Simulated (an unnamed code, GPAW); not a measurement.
## A script for MgCdTe2 (PBE in single-zeta orbitals)

These are simulated results from GPAW 26.7.0, not measurements. The cell began as a database structure and was relaxed with r2SCAN in plane waves (unnamed code). It may be hypothetical. All runs are without spin polarisation.

Space group P-4m2 (No. 115), tetragonal; a = 4.613 Å, c = 6.486 Å in the conventional setting, 34.50 Å³ an atom. Mg is surrounded by 4 Te at 2.80 Å; Cd is surrounded by 4 Te at 2.84 Å; Te is surrounded by 2 Mg at 2.80 Å and 2 Cd at 2.84 Å.

The basis is minimal: single zeta, one radial function for each shell that the log's basis lists. It describes the filled bands fairly and the empty ones poorly.

The script, run.py:

```python
import json
from ase import Atoms
from gpaw import GPAW, PW, FermiDirac

atoms = Atoms(['Mg', 'Cd', 'Te', 'Te'],
              cell=[[4.612972, 0.0, -0.0], [-0.0, 4.612972, 0.0], [-0.0, 0.0, 6.485644]],
              scaled_positions=[[0.5, 0.5, 0.5], [0.0, 0.0, -0.0], [0.0, 0.5, 0.255698], [0.5, -0.0, 0.744302]],
              pbc=True)
calc = GPAW(mode='lcao', basis='sz(dzp)', h=0.2, xc='PBE', kpts={'size': (4, 4, 4), 'gamma': True},
            occupations=FermiDirac(0.02), maxiter=100, legacy_gpaw=True, txt='gpaw.txt')
atoms.calc = calc
res = {'energy': atoms.get_potential_energy(force_consistent=True)}
res['electrons'] = calc.get_number_of_electrons()
res['k'] = calc.get_ibz_k_points().tolist()
res['levels'] = [calc.get_eigenvalues(kpt=i).tolist() for i in range(len(res['k']))]
points = [[0.0, 0.0, 0.0], [0.0, 0.5, 0.0], [0.5, 0.5, 0.0], [0.0, 0.0, 0.5], [0.0, 0.5, 0.5], [0.5, 0.5, 0.5]]
bands = calc.fixed_density(kpts=points, symmetry='off', txt='bands.txt')
res['points'] = [bands.get_eigenvalues(kpt=i).tolist() for i in range(len(points))]
json.dump(res, open('results.json', 'w'))
print('free energy (eV):', round(res['energy'], 5))
```

Command: `python run.py`.

The log gpaw.txt, trimmed of paths, versions and times, then the last line on the terminal. An iter line gives the energy in eV and the logarithms of the changes of orbitals (plane waves alone) and density (c: converged):

```
___ ___ ___ _ _ _
 |   |   |_  | | | |

 | | | | | . | | | |

 |__ |  _|___|_____|  26.7.0
 |___|_|

Input parameters:
  basis: sz(dzp)
  h: 0.2
  kpts: {gamma: True,
         size: (4, 4, 4)}
  maxiter: 100
  mode: lcao
  occupations: {fixmagmom: False,
                name: fermi-dirac,
                width: 0.02}
  xc: PBE

System changes: positions, numbers, cell, pbc, initial_charges, initial_magmoms

Initialize ...

species:
  Mg:
    name:    Magnesium
    Z:       12.0
    valence: 10
    core:    2
    charge:  0.0  # [|e|]
    compensation charges:
      type: gauss
      rc: 0.33  # [Å]
      lmax: 2
    cutoffs:
      filter: 1.86  # [Å]
      core: 0.54  # [Å]
    projectors
    | kind |    occ | energy [eV] | rcut [Å] |

    |------|--------|-------------|----------|

    |   2s |  2.000 |     -79.840 |    1.090 |

    |   3s |  2.000 |      -4.705 |    1.090 |

    |   2p |  6.000 |     -46.613 |    1.085 |

    |   3p |  0.000 |      -1.330 |    1.085 |

    |    d |        |       0.000 |    1.037 |

    LCAO basis set for Mg:
      Name: sz(dzp)
      Number of radial functions: 4
      Number of spherical harmonics: 8
        l=0, rc=2.7969 Bohr: 2s-sz confined orbital
        l=0, rc=9.2344 Bohr: 3s-sz confined orbital
        l=1, rc=3.1406 Bohr: 2p-sz confined orbital
        l=1, rc=12.7188 Bohr: 3p-sz confined orbital
      Number of RI-basis functions 0

  Cd:
    name:    Cadmium
    Z:       48.0
    valence: 12
    core:    36
    charge:  0.0  # [|e|]
    compensation charges:
      type: gauss
      rc: 0.38  # [Å]
      lmax: 2
    cutoffs:
      filter: 2.12  # [Å]
      core: 2.62  # [Å]
    projectors
    | kind |    occ | energy [eV] | rcut [Å] |

    |------|--------|-------------|----------|

    |   5s |  2.000 |      -5.655 |    1.191 |

    |   5p |  0.000 |      -1.186 |    1.228 |

    |   4d | 10.000 |     -11.739 |    1.164 |

    |    s |        |      21.556 |    1.191 |

    |    p |        |      26.026 |    1.228 |

    |    d |        |      15.473 |    1.164 |

    LCAO basis set for Cd:
      Name: sz(dzp)
      Number of radial functions: 3
      Number of spherical harmonics: 9
        l=0, rc=8.5781 Bohr: 5s-sz confined orbital
        l=1, rc=12.6406 Bohr: 5p-sz confined orbital
        l=2, rc=4.9062 Bohr: 4d-sz confined orbital
      Number of RI-basis functions 0

  Te:
    name:    Tellurium
    Z:       52.0
    valence: 6
    core:    46
    charge:  0.0  # [|e|]
    compensation charges:
      type: gauss
      rc: 0.36  # [Å]
      lmax: 2
    cutoffs:
      filter: 2.09  # [Å]
      core: 3.17  # [Å]
    projectors
    | kind |    occ | energy [eV] | rcut [Å] |

    |------|--------|-------------|----------|

    |   5s |  2.000 |     -15.089 |    1.180 |

    |   5p |  4.000 |      -5.955 |    1.196 |

    |    s |        |      12.123 |    1.180 |

    |    p |        |      21.256 |    1.196 |

    |    d |        |       0.000 |    1.238 |

    LCAO basis set for Te:
      Name: sz(dzp)
      Number of radial functions: 2
      Number of spherical harmonics: 4
        l=0, rc=6.2500 Bohr: 5s-sz confined orbital
        l=1, rc=8.0156 Bohr: 5p-sz confined orbital
      Number of RI-basis functions 0

Reference energy: -527204.130093  # eV

Spin-paired calculation

Convergence criteria:
 Maximum [total energy] change in last 3 cyles: 0.0005 eV / valence electron
 Maximum integral of absolute [dens]ity change: 0.0001 electrons / valence electron
 Maximum integral of absolute [eigenst]ate change: 4e-08 eV^2 / valence electron
 Maximum number of scf [iter]ations: 100
 (Square brackets indicate name in SCF output, whereas a 'c' in
 the SCF output indicates the quantity has converged.)

Symmetries present (total): 8

  ( 1  0  0)  ( 1  0  0)  ( 0  1  0)  ( 0  1  0)  ( 0 -1  0)  ( 0 -1  0)
  ( 0  1  0)  ( 0 -1  0)  ( 1  0  0)  (-1  0  0)  ( 1  0  0)  (-1  0  0)
  ( 0  0  1)  ( 0  0  1)  ( 0  0 -1)  ( 0  0 -1)  ( 0  0 -1)  ( 0  0 -1)

  (-1  0  0)  (-1  0  0)
  ( 0  1  0)  ( 0 -1  0)
  ( 0  0  1)  ( 0  0  1)

64 k-points: 4 x 4 x 4 Monkhorst-Pack grid + [1/8,1/8,1/8]
18 k-points in the irreducible part of the Brillouin zone
       k-points in crystal coordinates                weights
   0:     0.00000000    0.00000000    0.00000000          1/64
   1:     0.00000000    0.00000000    0.25000000          2/64
   2:     0.00000000    0.00000000    0.50000000          1/64
   3:     0.25000000    0.00000000    0.00000000          4/64
   4:     0.25000000    0.00000000    0.25000000          8/64
   5:     0.25000000    0.00000000    0.50000000          4/64
   6:     0.25000000    0.25000000    0.00000000          4/64
   7:     0.25000000    0.25000000    0.25000000          8/64
   8:     0.25000000    0.25000000    0.50000000          4/64
   9:     0.50000000    0.00000000    0.00000000          2/64
          ...
  17:     0.50000000    0.50000000    0.50000000          1/64

Wave functions: LCAO
  Diagonalizer: Serial LAPACK
  Atomic Correction: dense with blas
  Data-type: complex

Occupation numbers: Fermi-Dirac:
  width: 0.0200  # eV

Eigensolver
   LCAO using direct dense diagonalizer

Densities:
  Coarse grid: 24*24*32 grid
  Fine grid: 48*48*64 grid
  Total Charge: 0.000000

Density mixing:
  Method: separate
  Backend: msr1
  Linear mixing parameter: 0.05
  old densities: 10
  Width of damping distribution: 1.1
  Damping of long wavelength oscillations: 20

Hamiltonian:
  XC and Coulomb potentials evaluated on a 48*48*64 grid
  Using the PBE Exchange-Correlation functional
  Interpolation: tri-quintic (5. degree polynomial)
  Poisson solver: FastPoissonSolver using
    Stencil: 6*3+1=19 point O(h^6) finite-difference Laplacian
    FFT axes: [np.int64(0), np.int64(1), np.int64(2)]
    FST axes: []

XC parameters: PBE with 2 nearest neighbor stencil

Total number of cores used: 1

Number of atoms: 4
Number of atomic orbitals: 25
Number of bands in calculation: 25
Number of valence electrons: 34
Bands to converge: occupied

... initialized

Initializing position-dependent things.

Density initialized from atomic densities
    .----------.
   /|          |

  / |          |

 *  |          |

 |  |          |

 |  |  Teg     |

 |  |          |

 | Te          |

 |  .----------.
 | /          /
 |/          /
 Cd---------*
Positions:
   0 Mg     2.306486    2.306486    3.242822    ( 0.0000,  0.0000,  0.0000)
   1 Cd     0.000000    0.000000    0.000000    ( 0.0000,  0.0000,  0.0000)
   2 Te     0.000000    2.306486    1.658366    ( 0.0000,  0.0000,  0.0000)
   3 Te     2.306486    0.000000    4.827278    ( 0.0000,  0.0000,  0.0000)

Unit cell:
           periodic     x           y           z      points  spacing
  1. axis:    yes    4.612972    0.000000   -0.000000    24     0.1922
  2. axis:    yes   -0.000000    4.612972    0.000000    24     0.1922
  3. axis:    yes   -0.000000    0.000000    6.485644    32     0.2027

  Lengths:   4.612972   4.612972   6.485644
  Angles:   90.000000  90.000000  90.000000

Effective grid spacing dv^(1/3) = 0.1956

iter:   1    -9.437809        c
iter:   2    -9.421979        c -1.30
iter:   3    -9.320587        c -1.32
iter:   4    -9.318728        c -2.15
iter:   5    -9.318468c       c -2.96
iter:   6    -9.318453c       c -3.67
iter:   7    -9.318452c       c -4.20c

Converged after 7 iterations.

Energy contributions relative to reference atoms: (reference = -527204.130093)

Kinetic:        +45.693180
Potential:      -40.384698
External:        +0.000000
XC:             -14.771273
Entropy (-ST):   -0.000000
Local:           +0.144339
SIC:             +0.000000
--------------------------
Free energy:     -9.318452
Extrapolated:    -9.318452

Showing only first 2 kpts
 Kpt  Band  Eigenvalues  Occupancy
  0    15      2.76453    2.00000
  0    16      2.76453    2.00000
  0    17      4.19715    0.00000
  0    18      6.33852    0.00000

  1    15      2.47194    2.00000
  1    16      2.47194    2.00000
  1    17      5.25644    0.00000
  1    18      6.43516    0.00000

Fermi level: 3.58806

Gap: 1.433 eV
Transition (v -> c):
  (s=0, k=0, n=16, [0.00, 0.00, 0.00]) -> (s=0, k=0, n=17, [0.00, 0.00, 0.00])
No difference between direct/indirect transitions

free energy (eV): -9.31845
```

The gap in the log is over the mesh alone; results.json adds the listed points. PBE in single-zeta orbitals gives a gap of 1.43 eV. On the same cell, plane-wave PBE (unnamed code, 6×6×4 k points and the special points) gives a gap of 1.46 eV and r2SCAN a gap of 2.00 eV; on shared hosts these took about 14 and 32 core-seconds on the 4-atom cell. Spin-orbit coupling, left out in all these runs, can cut or reorder the gap by tenths of an eV, up to about 1 eV with Pb or Bi.

No spin-orbit coupling is included; it can move band edges with weight on the heavy atoms by tenths of an eV.
